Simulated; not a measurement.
Runs of the program on Sn2Ir. It takes space group Fm-3m (No. 225, cubic). The conventional cell has a = 6.338 Å, b = 6.338 Å, c = 6.338 Å, α = 90.00°, β = 90.00°, γ = 90.00°. Ir (site symmetry m-3m) is surrounded by 8 Sn at 2.74 Å. Sn (site symmetry -43m) is surrounded by 4 Ir at 2.74 Å.

```tsv
task	level	cell	cutoff (eV)	pressure (GPa)
relaxation of cell and atoms	PBEsol	relaxed to 20 GPa	-	20.0
relaxation of cell and atoms	PBEsol	relaxed to 5 GPa	-	5.0
band structure	PBEsol	as given	252	0.2
relaxation of cell and atoms	PBEsol	relaxed	-	0.0
band structure	LDA	as given	253	(a)
relaxation of cell and atoms	PBEsol	relaxed to 30 GPa	-	30.0
relaxation of cell and atoms	PBEsol	relaxed to 10 GPa	-	10.0
band structure	r2SCAN	as given	252	1.6
```

Alike in all rows: potentials or basis all-electron LAPW, scalar-relativistic; no spin polarisation; k mesh 7 × 7 × 7; smearing fermi-dirac 0.05 eV; basis error allowed 0.002 eV/atom.

Fill in the values left out.

(a) -2.4.

Time and hardware: 8 timed runs behind this (inputs of 3 atoms) took 16 to 30 s of wall time each (median 22 s), on 2 threads of Arm Neoverse V1. The hosts were shared, so the times are rough. The program was a development build.
